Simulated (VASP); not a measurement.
Crystal: InAs.

```
In As
1.0
     4.31140    0.00000    0.00000
    -2.15570    3.73378    0.00000
     0.00000    0.00000    7.08879
In As
2 2
Direct
  0.33333 0.66667 0.00059
  0.66667 0.33333 0.50059
  0.33333 0.66667 0.37491
  0.66667 0.33333 0.87491
```

Measurements of this composition are mostly on another form, of space group No. 216.

```yaml
Program: VASP 6.6.1
Task: relaxation of cell and atoms
Functional: revPBE
Potentials_or_basis: VASP PAW PBE potentials, release 64 (In_d, As)
Cutoff: 600 eV
k_mesh: 7 × 7 × 4
Occupations: fermi-dirac, width 0.05 eV
Spin: no spin polarisation
```

At the start: pressure 3.2 GPa; volume 28.53 Å³/atom.

Problem. How do energy, volume and symmetry change on relaxing?

Solution. Over 3 steps the energy falls by 17.3 meV/atom and the volume is 30.35 Å³/atom (+6.4 %); space group P6_3mc (No. 186, to 0.05 Å).

Step by step:
```tsv
step	energy change (eV)	largest force (eV/Å)	pressure (GPa)	volume (Å³)
1	0.0000	0.0094	3.24	114.11
2	-0.0625	0.0177	-0.86	123.90
3	-0.0694	0.0120	0.00	121.39
```

Final structure:
```
In As
1.0
     4.40202    0.00000    0.00000
    -2.20101    3.81226    0.00000
     0.00000    0.00000    7.23378
In As
2 2
Direct
  0.33333 0.66667 0.00064
  0.66667 0.33333 0.50064
  0.33333 0.66667 0.37486
  0.66667 0.33333 0.87486
```

Caveat: the PAW data sets were made with another functional, which shifts forces and pressure a little.

The revPBE cell relaxation behind this (4 atoms in its input) took 4.6 min of wall time on one MPI rank of Intel Xeon Platinum 8175M (Skylake/Cascade Lake). Launch command: `mpirun -np 1 vasp_std > vasp.out`. The host was shared with other jobs, which can slow a run.
